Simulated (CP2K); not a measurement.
Crystal: SiTe2.

```
Te Si
1.0
     3.80047    0.00000    0.00000
    -1.90024    3.29130    0.00000
     0.00000    0.00000    7.07909
Te Si
2 1
Direct
  0.66667 0.33333 0.22659
  0.33333 0.66667 0.77341
  0.00000 0.00000 0.00000
```

The cell comes from a database or a generator and needn't be the stable form of this composition.

Base run:

| Quantity | Value |
| --- | --- |
| Program | CP2K 2026.2 |
| Functional | r2SCAN |
| Potentials or basis | POTENTIAL_UZH Te GTH-SCAN-q6, Si GTH-SCAN-q4; TZVP-MOLOPT-SCAN-GTH basis |
| Density cutoff | 9184 eV |
| k mesh | 8 × 8 × 4 |
| Occupations | fermi-dirac, width 0.05 eV |
| Spin | no spin polarisation |

Its results: band gap on the k mesh none (metal or under the smearing width); pressure 0.2 GPa; largest force 0.147 eV/Å.

**Question.** The run is repeated on the same cell with these changes: functional from r2SCAN to TASK; eps_default from 1.0E-10 to 1.0E-9. What comes out?

**Answer.** Band gap on the k mesh none (metal or under the smearing width); pressure 3.4 GPa; largest force 0.017 eV/Å.

Caveats: the basis of atomic orbitals isn't converged, which shifts pressures, moduli and gaps; the potentials were made for another functional, which shifts forces and pressure (some runs).

Not every run made on this cell is shown here.

Wall times with 3 atoms in the input: TASK band structure, 33 s; r2SCAN band structure, 34 s. They ran on one thread of Arm Neoverse V2. Launch command: `OMP_NUM_THREADS=1 cp2k.psmp -i site2_bands.inp -o site2_bands.out`. The times give a sense of scale, and aren't a controlled comparison. The hosts were shared with other jobs, which can slow a run.
